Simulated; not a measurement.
# Relaxing Cr3Se4

These are results of DFT PBE, scalar-relativistic, plane waves, PAW, not measurements. Cutoff 420 eV, Γ-centred k mesh, Gaussian smearing, collinear spin, first started from parallel moments.

The start is a database structure of Cr3Se4, space group C2/m (No. 12).

```
CELL_PARAMETERS angstrom
6.56642 -1.80350 0.00000
6.56642 1.80350 0.00000
-2.83763 0.00000 5.62363
ATOMIC_POSITIONS crystal
Cr 0.50000 0.50000 0.50000
Cr 0.76000 0.76000 0.78200
Cr 0.24000 0.24000 0.21800
Se 0.13400 0.13400 0.47000
Se 0.86600 0.86600 0.53000
Se 0.62100 0.62100 0.95000
Se 0.37900 0.37900 0.05000
```

Steps on the 12×12×8 mesh (7 atoms). 4 of 6 steps are shown, and the free energy counts from the last. Trial steps that were taken back and renewals of the plane-wave basis can be among the rows.

```csv
step,ΔF (meV/atom),V (Å³/atom),P (GPa),largest force component (eV/Å)
1,11.5,19.03,3.20,0.270
2,2.3,20.02,0.21,0.196
3,0.3,20.00,-0.02,0.031
6,0.0,19.99,0.01,0.010
```

A final relaxation ran on a 12×12×8 mesh. The relaxed crystal, C2/m (No. 12):

Space group C2/m (No. 12). a = 13.325 Å, b = 3.672 Å, c = 6.430 Å, α = 90.00°, β = 117.20°, γ = 90.00°
```
atom site symmetry x y z
  Cr    2d       2/m  0.0000  0.5000  0.5000
  Cr    4i m  0.2618  0.5000  0.7819
  Se    4i m  0.1344  0.0000  0.4778
  Se    4i m  0.1230  0.5000  0.9508
```

```yaml
Volume_per_atom: 19.99 Å³
Density: 5.60 g/cm³
Energy_over_the_elements: -0.49 eV/atom
Gap_on_the_12×12×8_mesh: 0 eV (a metal)
Net_moment_per_atom: 1.42 μB
Largest_site_moment: 3.25 μB
```

Formation energies are uncorrected and refer to the elements' standard structures at the same level.

The final run used a 12×12×8 mesh on its 7-atom cell and 0.10 eV smearing. For metals, differences of a few meV/atom aren't resolved.

Symmetry constrained the relaxation, so the result can be a saddle point.

Cost: 2 runs of about 33 core-minutes in all, on Intel Xeon 6975P-C (Granite Rapids) (shared hosts).